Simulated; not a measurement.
## From PbBrF to PbClF

```xyz
6
Lattice="4.1978 0.0000 0.0000 0.0000 4.1978 0.0000 0.0000 0.0000 7.6224" Properties=species:S:1:pos:R:3 pbc="T T T"
Pb    0.0000    2.0989    1.4864
Pb    2.0989    0.0000    6.1360
F     0.0000    0.0000    0.0000
F     2.0989    2.0989    0.0000
Br    0.0000    2.0989    4.9545
Br    2.0989    0.0000    2.6678
```

All energies were calculated with an electronic-structure code (r2SCAN; 500 eV; 6×6×4 Γ-centred mesh; fermi-dirac occupations of width 0.125 eV). Spin: none. Single points at fixed atoms.

Now every Br is replaced by Cl on the same fractional sites, and the cell goes from 22.39 to 21.24 Å³ an atom (a = 4.125 Å, b = 4.125 Å, c = 7.489 Å, α = 90.00°, β = 90.00°, γ = 90.00°; 6×6×4 Γ-centred mesh, fermi-dirac occupations of width 0.100 eV).

**Question.** Give the results for both cells and read them.

**Answer.** The runs give:

| quantity | PbBrF | PbClF |
| --- | --- | --- |
| gap on the mesh (eV) | 3.03 | 3.74 |
| pressure (GPa) | -0.4 | -1.3 |
| formation energy (eV/atom) | -1.858 | -2.027 |

Mean Bader charges in e: Br -0.65 becomes Cl -0.72; Pb +1.45 → +1.52, F -0.80 → -0.80. Cl is more electronegative than Br (Pauling 3.16 against 2.96), and the charges barely move. The gap on the mesh goes from 3.03 to 3.74 eV. At these unrelaxed cells the formation energy of PbClF is the lower, by 0.17 eV an atom.

Origins: PbBrF, a database entry at a slightly scaled volume; PbClF, a known structure type with other elements put in, at an estimated volume. An invented cell need not be a known compound.

Caveats: atoms and cells are not relaxed; no spin-orbit coupling, which can shift gaps by tenths of an eV; pressure is positive in compression; a dash marks a value that doesn't apply or isn't given.

Run times: of two timed runs behind this (inputs of 6 atoms), the shorter needed 37 s of wall time and the longer 40 s, on one thread (processor not recorded). The program was a development build.
